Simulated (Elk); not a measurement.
Energy loss in LiHg (Pm-3m) at finite momentum

```xyz
2
Lattice="3.2870 0.0000 0.0000 0.0000 3.2870 0.0000 0.0000 0.0000 3.2870" Properties=species:S:1:pos:R:3 pbc="T T T"
Li    0.0000    0.0000    0.0000
Hg    1.6435    1.6435    1.6435
```

Unless marked otherwise, the numbers come from LDA, all-electron APW+lo in Elk 11.2.3 with local patches, scalar-relativistic. k mesh 8×8×8, line width of 0.190 eV, RKmax 7.5. Cell and positions are as listed in the database, not relaxed.

Random-phase approximation with local fields up to 2.5 bohr⁻¹ and an energy cutoff (emaxrf) of 41 eV, q along [100], window to 30 eV, curves smoothed by a further Gaussian of 0.3 eV.

Where does the highest loss peak inside the window lie at each momentum transfer?

```tsv
q (Å⁻¹)	peak (eV)	height
0.239	9.71	1.22
0.478	9.74	1.15
0.717	11.84	0.97
```

The highest peak can change from one feature to another as q grows.

Tabulate −Im 1/ε(q, E).

| E (eV) | q = 0.24 | q = 0.48 | q = 0.72 |
| --- | --- | --- | --- |
| 0.8 | 0.023 | 0.032 | 0.047 |
| 1.4 | 0.036 | 0.077 | 0.057 |
| 2.0 | 0.038 | 0.118 | 0.099 |
| 2.6 | 0.053 | 0.112 | 0.214 |
| 3.2 | 0.062 | 0.054 | 0.193 |
| 3.8 | 0.061 | 0.058 | 0.077 |
| 4.4 | 0.083 | 0.066 | 0.043 |
| 5.0 | 0.113 | 0.111 | 0.055 |
| 5.6 | 0.294 | 0.159 | 0.077 |
| 6.2 | 0.515 | 0.198 | 0.094 |
| 6.8 | 0.488 | 0.212 | 0.128 |
| 7.4 | 0.562 | 0.287 | 0.176 |
| 8.0 | 0.688 | 0.468 | 0.278 |
| 8.6 | 0.795 | 0.612 | 0.374 |
| 9.2 | 1.047 | 0.914 | 0.389 |
| 9.8 | 1.217 | 1.154 | 0.597 |
| 10.4 | 1.012 | 0.931 | 0.719 |
| 11.0 | 0.890 | 0.912 | 0.741 |
| 11.6 | 0.817 | 0.898 | 0.931 |
| 12.2 | 0.769 | 0.763 | 0.889 |
| 12.8 | 0.703 | 0.643 | 0.746 |
| 13.4 | 0.738 | 0.746 | 0.772 |
| 14.0 | 0.833 | 0.930 | 0.831 |
| 14.6 | 0.707 | 0.778 | 0.766 |
| 15.2 | 0.580 | 0.615 | 0.703 |
| 15.8 | 0.540 | 0.558 | 0.591 |
| 16.4 | 0.549 | 0.538 | 0.585 |
| 17.0 | 0.635 | 0.641 | 0.697 |
| 17.6 | 0.718 | 0.727 | 0.767 |
| 18.2 | 0.663 | 0.672 | 0.678 |
| 18.8 | 0.564 | 0.569 | 0.562 |
| 19.4 | 0.654 | 0.611 | 0.584 |
| 20.0 | 0.751 | 0.741 | 0.665 |
| 20.6 | 0.764 | 0.753 | 0.685 |
| 21.2 | 0.795 | 0.749 | 0.702 |
| 21.8 | 0.720 | 0.663 | 0.675 |
| 22.4 | 0.485 | 0.485 | 0.491 |
| 23.0 | 0.460 | 0.457 | 0.413 |
| 23.6 | 0.393 | 0.376 | 0.366 |
| 24.2 | 0.316 | 0.309 | 0.320 |
| 24.8 | 0.334 | 0.333 | 0.328 |
| 25.4 | 0.355 | 0.352 | 0.334 |
| 26.0 | 0.406 | 0.377 | 0.353 |
| 26.6 | 0.457 | 0.408 | 0.372 |
| 27.2 | 0.465 | 0.459 | 0.425 |
| 27.8 | 0.443 | 0.416 | 0.412 |
| 28.4 | 0.422 | 0.408 | 0.389 |
| 29.0 | 0.393 | 0.392 | 0.373 |
| 29.6 | 0.355 | 0.339 | 0.332 |

Caveats: no spin-orbit coupling on heavy atoms; filled d bands lie too high at this level, so their transitions start too early; this read-out of Elk was held against a second program or published values on a few crystals only; spectra summed at the mesh points alone; local fields cut at few waves; the k mesh is coarse, so small wiggles aren't features, and a higher peak can lie above the window.

Time and hardware: 3 timed runs behind this (inputs of 2 atoms) took 3.9 min of wall time each, on one thread of Arm Neoverse V2. Launch command: `OMP_NUM_THREADS=1 elk`. The hosts were shared with other jobs, which can slow a run.
